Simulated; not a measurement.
Runs of the program on SrAlGeH. It takes space group P3m1 (No. 156, trigonal). The conventional cell has a = 4.266 Å, b = 4.266 Å, c = 4.967 Å, α = 90.00°, β = 90.00°, γ = 120.00°. Around Sr (site symmetry 3m) lie 3 H at 2.51 Å. Around Ge (site symmetry 3m) lie 3 Al at 2.52 Å. Al (site symmetry 3m) has 1 H at 1.75 Å as nearest neighbours. Around H (site symmetry 3m) lie 1 Al at 1.75 Å. The cell comes from a database or a generator and needn't be the stable form of this composition.

```tsv
cell	target pressure (GPa)	gap on the mesh (eV)	pressure (GPa)
relaxed to 10 GPa	10	0.86	10.0
relaxed to 30 GPa	30	0.69	30.0
relaxed	0	(a)	0.0
relaxed to 5 GPa	5	(b)	5.0
relaxed to 20 GPa	20	0.75	20.0
```

Alike in all rows: task relaxation of cell and atoms; level r2SCAN; potentials or basis built-in PAW; no spin polarisation; k mesh 7 × 7 × 6; cutoff (eV) 500; smearing fermi-dirac 0.05 eV.

Task: Estimate the missing entries.

Result: (a) 1.04; (b) 0.94.

Caveats: odd divisions of the mesh miss points on the zone boundary, where band edges often lie, so the gap on the mesh can be too wide; the plane-wave basis is chosen anew once the cell has moved, so the energies of steps on either side of that aren't comparable; the PAW data sets come from PBE, with cores solved anew for the run's functional, which leaves a small shift of forces and pressure.

A k mesh can miss the band edges, and the runs leave out spin-orbit coupling on Ge, Sr.

Timing: 5 timed runs behind this (r2SCAN cell relaxation; inputs of 4 atoms) needed 69 to 89 s of wall time each (median 72 s), on 2 threads of Arm Neoverse V1. Launch command: `dft run input.yaml --threads 2 --pin off --max-ram 5632MiB --backend cpu --events-out ev --progress --plain --runs-dir out`. The hosts were shared, so the times are rough. The program was a development build.
